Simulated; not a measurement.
Single points with PBEsol, PAW, spin-restricted, at the geometries given.

Task: Rank them by band gap on the k mesh, smallest first (a metal counts as zero).
A.
BaTiO3 (420 eV, 7×7×6 mesh on the cell that ran, as a rule the primitive one, cold 0.0171 eV)
```cif
data_structure
_symmetry_space_group_name_H-M 'P4mm'
_symmetry_Int_Tables_number 99
_cell_length_a 3.9685
_cell_length_b 3.9685
_cell_length_c 4.0009
_cell_angle_alpha 90.000
_cell_angle_beta 90.000
_cell_angle_gamma 90.000
_cell_volume 63.01
loop_
_atom_site_label
_atom_site_type_symbol
_atom_site_symmetry_multiplicity
_atom_site_Wyckoff_symbol
_atom_site_fract_x
_atom_site_fract_y
_atom_site_fract_z
_atom_site_occupancy
Ba1 Ba 1 a 0.00000 0.00000 0.00000 1
Ti1 Ti 1 b 0.50000 0.50000 0.52200 1
O1 O 1 b 0.50000 0.50000 0.97900 1
O2 O 2 c 0.50000 0.00000 0.48800 1
```
B.
TePb (420 eV, 7×7×7 mesh on the cell that ran, as a rule the primitive one, fermi-dirac 0.0309 eV)
```
Pb Te
1.0
     0.00000    3.13295    3.13295
     3.13295    0.00000    3.13295
     3.13295    3.13295    0.00000
Pb Te
1 1
Direct
  0.00000 0.00000 0.00000
  0.50000 0.50000 0.50000
```
C.
Te2Rh (420 eV, 10×10×7 mesh on the cell that ran, as a rule the primitive one, fermi-dirac 0.1 eV)
Space group P-3m1 (No. 164). a = 3.995 Å, b = 3.995 Å, c = 5.076 Å, α = 90.00°, β = 90.00°, γ = 120.00°
| atom | site | symmetry | x | y | z |
| --- | --- | --- | --- | --- | --- |
| Rh | 1a | -3m. | 0.0000 | 0.0000 | 0.0000 |
| Te | 2d | 3m. | 0.6667 | 0.3333 | 0.2500 |

Result: C (metal), B (0.81 eV), A (1.95 eV).

Origins: Te2Rh, a known structure type with other elements, at an estimated volume; BaTiO3, a database entry at a rescaled volume; TePb, a known structure type with other elements, at an estimated volume. Caveats for one or more cells: odd electron count without spin polarisation, so a magnetic state may lie lower; no spin-orbit coupling, which can shift this gap by tenths of an eV; the mesh misses a band edge that the path finds.

Timing: 3 timed runs behind this (inputs of 2 to 5 atoms) took 16 to 49 s of wall time each, on one thread (processor not recorded). The program was a development build.
